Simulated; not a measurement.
**CuO (Cccm)**

Level of theory: DFT PBE, scalar-relativistic, plane waves, PAW.

Cutoff 420 eV; k points 14×14×8 on the computed 4-atom cell (Γ-centred); Gaussian smearing, width 0.10 eV; no spin polarisation.

The structure is relaxed at this level of theory with its symmetry kept. This form isn't the usual stable structure of the compound.

```xyz
4
Lattice="2.9485 -0.0161 -0.0040 0.0239 2.9485 -0.0040 0.0106 0.0105 5.1515" Properties=species:S:1:pos:R:3 pbc="T T T"
Cu    1.4795   -0.0028    2.5738
Cu    0.0119    1.4742   -0.0020
O     0.0272    2.9504    1.2839
O     2.9557   -0.0075    3.8596
```

| Item | Value |
| --- | --- |
| Space group | Cccm (No. 66) |
| Volume per atom | 11.20 Å³ |
| Formation energy from the elements' standard states (uncorrected) | -0.569 eV/atom |
| Kohn–Sham band gap | none (metal) |
| Density of states at the Fermi level | 2.18 states/eV per cell |
| Löwdin character within 0.5 eV of the Fermi level | Cu 3d 51 %, O 2p 45 % |
| Bader charges (e) | Cu (2 in the cell) 0.97, O (2 in the cell) -0.97 |

Spin polarisation was left out, and a magnetic state may lie lower.

A ferromagnetic start lost its moments in a first run, so spin was left out; other magnetic orders weren't tried.

Run times: 3 timed runs behind this took 5.4 s to 5.9 min of wall time each, on one thread of Intel Xeon Platinum 8259CL (Skylake/Cascade Lake), where recorded. For example: PBE single point, 5.9 min. Some hosts were shared with other jobs. The program was a development build.
